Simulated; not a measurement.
Compressing Sc$_{3}$InN: a fit and a missing row

Sc$_{3}$InN, Pm-3m, a = 4.470 Å. The structure is a COD entry; whether it is the stable form wasn't checked. The program: PBE, PAW, 420 eV, Γ-centred 8×8×8 mesh on 5 atoms, Gaussian smearing 0.10 eV; no spin polarisation. Symmetry fixes shape and atoms, so the cell is only scaled; pressure is positive in compression.

```
V (Å³/atom) P (GPa)
     15.715        ?
     16.251    12.09
     16.787     7.41
     17.323     3.42
     17.858     0.00
     18.394    -2.93
     18.930    -5.44
     19.644    -8.23
```

Task: Take V0 = 17.858 Å³/atom, fit the third-order Birch–Murnaghan form to the other rows, and predict the missing pressure.

Result: With the Eulerian strain f = ½[(V0/V)^(2/3) − 1] and y = P/[3f(1 + 2f)^(5/2)], the form is the line y = B0 + 1.5 B0 (B0′ − 4) f. Rows (f, y): 0.03244, 106.2; 0.02105, 105.8; 0.01024, 105.8; -0.00976, 105.1; -0.01906, 104.8; -0.03078, 104.5. Means f = 0.0006883, y = 105.37; Σ(Δf)² = 0.003003, ΣΔfΔy = 0.08067; the slope is their ratio. y = 105.3 + 26.86 f GPa, so B0 = 105.3 GPa and B0′ = 4 + 2 × (26.86)/(3 × 105.3) = 4.17. At V = 15.715, f = 0.04448, y = 106.49 and P = 17.59 GPa. The run gave 17.56 GPa, so the fit is 0.03 GPa too high, a small miss on the scale of the series.

The cell has an odd number of electrons and ran without spin polarisation, so a magnetic or disproportionated state may lie lower.

Wall times with 5 atoms in the input, where recorded: PBE single point (7 runs), 3.6 to 5.6 s each on one thread of Intel Xeon Platinum 8488C (Sapphire Rapids); PBE cell relaxation, 25 s on one thread of Arm Neoverse V2. Launch command: `dft run input.yaml --threads 1 --pin off --max-ram 2560MiB --backend cpu --events-out ev --progress --plain --runs-dir out`. This isn't a like-for-like benchmark. The hosts were shared, and the program was a development build.
